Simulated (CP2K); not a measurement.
ZrPbO3:

```
CELL_PARAMETERS angstrom
4.20893 0.00000 0.00000
0.00000 4.20893 0.00000
0.00000 0.00000 4.20893
ATOMIC_POSITIONS crystal
Pb 0.50000 0.50000 0.50000
Zr 0.00000 0.00000 0.00000
O 0.00000 0.50000 0.00000
O 0.00000 0.00000 0.50000
O 0.50000 0.00000 0.00000
```

The cell is a database's computed one.

Base run:

* Program: CP2K 2026.2
* Functional: TASK
* Potentials or basis: POTENTIAL_UZH Pb GTH-SCAN-q4, Zr GTH-SCAN-q12, O GTH-SCAN-q6; TZVP-MOLOPT-SCAN-GTH basis
* Density cutoff: 11565 eV
* k mesh: 6 × 6 × 6
* Occupations: fermi-dirac, width 0.01 eV
* Spin: no spin polarisation

Its results: band gap on the k mesh 2.93 eV, indirect (least direct gap 3.04 eV); pressure 3.3 GPa.

Task: The run is repeated on the same cell with these changes: functional from TASK to r2SCAN; occupations from fermi-dirac, width 0.01 eV to fermi-dirac, width 0.0259 eV. What comes out?

Result: Band gap on the k mesh 2.45 eV, indirect (least direct gap 2.59 eV); pressure -4.3 GPa.

Caveats: spin-orbit coupling is left out, which as a rule narrows the gap of such compounds by several tenths of an eV; the basis of atomic orbitals isn't converged, which shifts pressures, moduli and gaps; the potentials were made for another functional, which shifts forces and pressure (some runs).

Not every run made on this cell is shown here.

Wall-clock times with 5 atoms in the input: r2SCAN band structure, 83 s; TASK band structure, 97 s. They ran on 3 MPI ranks of Arm Neoverse V1. Launch command: `OMP_NUM_THREADS=1 mpirun -n 3 cp2k.psmp -i zrpbo3_bands.inp -o zrpbo3_bands.out`. Each time covers all that its run computed. The hosts were shared, so the times are rough.
